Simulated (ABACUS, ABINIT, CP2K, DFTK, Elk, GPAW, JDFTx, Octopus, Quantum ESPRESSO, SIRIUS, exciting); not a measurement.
**One calculation of PtS2, 12 ways**

```xyz
3
Lattice="3.5432 0.0000 0.0000 -1.7716 3.0685 0.0000 0.0000 0.0000 5.0388" Properties=species:S:1:pos:R:3 pbc="T T T"
Pt    0.0000    0.0000    0.0000
S     1.7716    1.0228    3.8950
S     0.0000    2.0457    1.1438
```

Alike in all runs: task single point; functional PBEsol; k mesh 9 × 9 × 5; occupations fermi-dirac, width 0.05 eV; no spin polarisation; no spin-orbit coupling. Pressure is positive in compression and, in plane waves, holds the error of the finite cutoff.

```json
{"program and potentials": "ABACUS, PseudoDojo NC SR 0.4.1 PBEsol standard, plane waves", "plane-wave cutoff (eV)": "1143", "notes": "10 valence electrons an atom on average", "pressure (GPa)": "6.19", "largest force (eV/Å)": "0.935"}
{"program and potentials": "DFTK, PseudoDojo SR PBEsol 0.4.1 standard (PBEsol)", "plane-wave cutoff (eV)": "1143", "notes": "10 valence electrons an atom on average", "pressure (GPa)": "6.21", "largest force (eV/Å)": "0.938"}
{"program and potentials": "SIRIUS, all-electron FP-LAPW, apw+lo standard", "plane-wave cutoff (eV)": "-", "notes": "-", "pressure (GPa)": "-", "largest force (eV/Å)": "0.950"}
{"program and potentials": "Elk, all-electron APW+lo, large basis", "plane-wave cutoff (eV)": "-", "notes": "-", "pressure (GPa)": "-", "largest force (eV/Å)": "0.977"}
{"program and potentials": "JDFTx, PseudoDojo-SR-PBEsol-0.4.1-standard with smoothed tails", "plane-wave cutoff (eV)": "1143", "notes": "10 valence electrons an atom on average", "pressure (GPa)": "6.21", "largest force (eV/Å)": "0.939"}
{"program and potentials": "CP2K, POTENTIAL_UZH Pt GTH-PBE-q18, S GTH-PBE-q6; TZVP-MOLOPT-PBE-GTH basis", "plane-wave cutoff (eV)": "-", "notes": "atomic basis; potentials made for PBE; 10 valence electrons an atom on average", "pressure (GPa)": "7.93", "largest force (eV/Å)": "1.187"}
{"program and potentials": "GPAW, PAW data sets generated for this functional", "plane-wave cutoff (eV)": "600", "notes": "9.33 valence electrons an atom on average", "pressure (GPa)": "6.37", "largest force (eV/Å)": "0.969"}
{"program and potentials": "ABINIT, PseudoDojo NC SR PBEsol v0.4.1 standard", "plane-wave cutoff (eV)": "1143", "notes": "10 valence electrons an atom on average", "pressure (GPa)": "6.21", "largest force (eV/Å)": "0.938"}
{"program and potentials": "SIRIUS, PseudoDojo 0.4.1 PBEsol standard (scalar relativistic)", "plane-wave cutoff (eV)": "1152", "notes": "10 valence electrons an atom on average", "pressure (GPa)": "6.21", "largest force (eV/Å)": "0.938"}
{"program and potentials": "Octopus, pseudodojo_pbesol (PseudoDojo 0.4, PBEsol)", "plane-wave cutoff (eV)": "-", "notes": "10 valence electrons an atom on average", "pressure (GPa)": "-", "largest force (eV/Å)": "0.947"}
{"program and potentials": "Quantum ESPRESSO, GBRV 1.5 PBEsol", "plane-wave cutoff (eV)": "612", "notes": "9.33 valence electrons an atom on average", "pressure (GPa)": "6.04", "largest force (eV/Å)": "0.940"}
{"program and potentials": "exciting, all-electron LAPW+lo, shipped species files, valence relativity iora*", "plane-wave cutoff (eV)": "-", "notes": "-", "pressure (GPa)": "-", "largest force (eV/Å)": "0.996"}
```

Force on atom 2 (S), eV/Å:

```tsv
program and potentials	x	y	z
ABACUS, PseudoDojo NC SR 0.4.1 PBEsol standard, plane waves	0.000	0.000	-0.935
DFTK, PseudoDojo SR PBEsol 0.4.1 standard (PBEsol)	0.000	0.000	-0.938
SIRIUS, all-electron FP-LAPW, apw+lo standard	0.000	0.000	-0.950
Elk, all-electron APW+lo, large basis	0.000	0.000	-0.977
JDFTx, PseudoDojo-SR-PBEsol-0.4.1-standard with smoothed tails	0.000	0.000	-0.939
CP2K, POTENTIAL_UZH Pt GTH-PBE-q18, S GTH-PBE-q6; TZVP-MOLOPT-PBE-GTH basis	0.000	0.000	-1.187
GPAW, PAW data sets generated for this functional	0.000	0.000	-0.969
ABINIT, PseudoDojo NC SR PBEsol v0.4.1 standard	0.000	0.000	-0.938
SIRIUS, PseudoDojo 0.4.1 PBEsol standard (scalar relativistic)	0.000	0.000	-0.938
Octopus, pseudodojo_pbesol (PseudoDojo 0.4, PBEsol)	0.000	0.000	-0.947
Quantum ESPRESSO, GBRV 1.5 PBEsol	0.000	0.000	-0.940
exciting, all-electron LAPW+lo, shipped species files, valence relativity iora*	0.000	0.000	-0.996
```

The pressure spans 6.04 (Quantum ESPRESSO, GBRV 1.5 PBEsol) to 7.93 GPa (CP2K, POTENTIAL_UZH Pt GTH-PBE-q18, S GTH-PBE-q6; TZVP-MOLOPT-PBE-GTH basis). The pressure on the cell as given of CP2K, POTENTIAL_UZH Pt GTH-PBE-q18, S GTH-PBE-q6; TZVP-MOLOPT-PBE-GTH basis lies far from the others; the cause wasn't traced. The atoms of the given cell lie far from their minimum at this level. Rows in atomic bases carry the error of their basis and grid, which can be large.

Differences between rows come from potentials, basis sets and numerical settings, since the functional is the same but for its coding. Runs on potential files found faulty are left out.

Cost (inputs of 3 atoms): PBEsol single point in Quantum ESPRESSO, 31 s on 2 MPI ranks. Time covers all that its run computed. The hosts were shared with other jobs, which can slow a run. The version of Quantum ESPRESSO was 7.5.
